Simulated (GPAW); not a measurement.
**CdS (Greenockite) in GPAW: the effect of target pressure**

Crystal: CdS (Greenockite).

```
Cd S
1.0
     4.15000    0.00000    0.00000
    -2.07500    3.59401    0.00000
     0.00000    0.00000    6.73700
Cd S
2 2
Direct
  0.66667 0.33333 0.50000
  0.33333 0.66667 0.00000
  0.66667 0.33333 0.87500
  0.33333 0.66667 0.37500
```

Alike in all runs:

```yaml
Program: GPAW 26.7.0
Task: relaxation of cell and atoms
Functional: PBEsol
Potentials_or_basis: PAW data sets generated in the run's folder for this functional
Cutoff: 600 eV
Basis: pw
k_mesh: 6 × 6 × 3
Occupations: fermi-dirac, width 0.05 eV
Spin: no spin polarisation
```

Each run relaxes the cell or the atoms first.

```csv
target pressure,target pressure,relaxed volume (Å³/atom),gap on the mesh (eV)
0 GPa,-,?,?
2 GPa,2 GPa,23.90,1.14
5 GPa,5 GPa,22.98,1.22
10 GPa,10 GPa,21.80,1.33
20 GPa,20 GPa,20.11,1.47
30 GPa,30 GPa,18.50,0.90
```

Problem. What does the run with target pressure 0 GPa give?

Solution. Relaxed volume 24.64 Å³/atom; gap on the mesh 1.08 eV.

Worked out: A parabola through the other rows of the relaxed volume, of slope -0.266 Å³/atom per GPa there, extrapolates to 24.32 Å³/atom, against the run's 24.64. A parabola through the other rows of the gap on the mesh, of slope 0.0664 eV per GPa there, extrapolates to 0.97 eV, against the run's 1.08.

Caveats: the real-space grid changes only in steps as the cell moves; the volume moved by over 15 % at a fixed basis, so the end points are rough (some runs).

Runs at the PBE level aren't shown here.

Cost: 6 timed runs behind this (PBEsol cell relaxation; inputs of 4 atoms) took 4.6 to 15 min of wall time each (median 5.1 min), on one thread of Intel Xeon at 2.5 GHz (Skylake/Cascade Lake). The hosts were shared with other jobs.
